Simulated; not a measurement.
**AlPt: a film clamped to a substrate**

Method: DFT PBEsol, scalar-relativistic, plane waves, PAW. Cutoff 420 eV, Γ-centred 8×8×8 k-points, Gaussian smearing of 0.15 eV. Spin–orbit coupling is left out, which can shift energies with elements as heavy as these. No spin polarisation. Energies are free energies at this smearing, counted from the undisturbed cell; pressure is positive in compression.

The starting cell (relaxed at this level; it needn't be the usual structure):

```
Al Pt
1.0
     4.86850    0.00000    0.00000
     0.00000    4.86850    0.00000
     0.00000    0.00000    4.86850
Al Pt
4 4
Direct
  0.84417 0.84417 0.84417
  0.65583 0.15583 0.34417
  0.34417 0.65583 0.15583
  0.15583 0.34417 0.65583
  0.15398 0.15398 0.15398
  0.34602 0.84602 0.65398
  0.65398 0.34602 0.84602
  0.84602 0.65398 0.34602
```

The cell (8 atoms, V0 = 115.39 Å³) is strained by p along both x and y and by q along z, fractional coordinates fixed. τp = (1/V0) ∂E/∂p = (σxx + σyy)(1 + p)(1 + q) and τq = (1/V0) ∂E/∂q = σzz(1 + p)², with tension positive.

| p | q | ΔE (meV/atom) | τp (GPa) | τq (GPa) |
| --- | --- | --- | --- | --- |
| 0.000 | 0.000 | 0.00 | -0.04 | -0.02 |
| -0.030 | 0.000 | 41.89 | -32.61 | -9.21 |
| 0.030 | 0.000 | 33.90 | 23.87 | 7.93 |
| 0.000 | -0.030 | 14.46 | -9.09 | -11.22 |
| 0.000 | 0.030 | 11.83 | 8.01 | 8.36 |

**Question.** Get the second derivatives of the energy density.

**Answer.** Central differences give A = ∂τp/∂p = 941 GPa (C11 + C22 + 2 C12), C = ∂τq/∂q = 326 GPa (C33) and the cross term B = ∂τq/∂p = 286 GPa (C13 + C23); ∂τp/∂q = 285 GPa must equal B, and any difference shows higher-order terms. Steps this large leave an error of some per cent of A or C in all of these, which can swamp a small B. The ions are clamped. In a cubic crystal C11 = C = 326, C12 = B/2 = 143 GPa and A should be 2(C11 + C12) = 938 GPa; the bulk modulus is (C11 + 2 C12)/3 = 204 GPa.

**Question.** A film of this crystal grows with z along the normal on a substrate that imposes p. How does its thickness respond, and what does the misfit cost?

**Answer.** Count p and q from the stress-free cell. A free surface needs τq = 0, so q = −(B/C) p = -0.88 p. The energy density left is (A − B²/C) p²/2 = M p², with the biaxial modulus M = 346 GPa; a misfit of 1 % costs 3.11 meV/atom, against 4.24 meV/atom if the thickness were held.

Forces appear on the atoms along this scan, and letting them relax would lower the energy and soften the response. In a metal these slopes depend on the k mesh and the smearing.

Cost: 10 runs of about 15 core-minutes in all, on Arm Neoverse N1 (shared hosts).